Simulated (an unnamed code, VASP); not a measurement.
## CsCl: VASP beside the unnamed code

```
Cs Cl
1.0
     4.01992    0.00000    0.00000
     0.00000    4.01992    0.00000
     0.00000    0.00000    4.12300
Cs Cl
1 1
Direct
  0.00000 0.00000 0.00000
  0.50000 0.50000 0.50000
```

Change from the starting cell: strain -0.025 along x and y, +0.000 along z, atoms carried along.

Alike in both runs: task single point; functional PBE; k mesh 6 × 6 × 6; occupations gaussian, width 0.05 eV; no spin polarisation.

|  | VASP | unnamed code |
| --- | --- | --- |
| version | VASP 6.6.1 | unnamed code |
| potentials or method | VASP PAW PBE potentials, release 64 (Cs_sv, Cl) | scalar-relativistic, plane waves, PAW |
| plane-wave cutoff (eV) | 520 | 420 |
| valence electrons in the cell | 16 | 16 |

```csv
,VASP,unnamed code,unnamed code less VASP
gap on the k mesh at the Fermi level (eV),5.27,5.28,+0.010
least direct gap on the mesh (eV),5.27,5.28,+0.010
pressure (GPa),2.2,2.1,-0.05
largest component of the traceless stress (GPa),0.50,0.50,-0.003
```

With one functional, cell and mesh, what is left measures potentials, basis and numerics.

Caveats: spin-orbit coupling is left out, which moves the levels of the heavy elements. A k mesh can miss the band edges.

Run times:

|  | VASP | unnamed code |
| --- | --- | --- |
| wall time | not given | 2.8 s |
| run on | 1 core | 1 thread |
| processor | Intel Xeon 6975P-C (Granite Rapids) | Arm Neoverse V1 |
| launch command | `mpirun -np 1 vasp_std > vasp.out` | `dft run input.yaml --threads 1 --pin off --max-ram 2560MiB --backend cpu --events-out ev --progress --plain --runs-dir out` |

Each run was timed once on a host shared with other jobs, which can slow it. A time includes anything else that the run computed. The unnamed code was a development build.
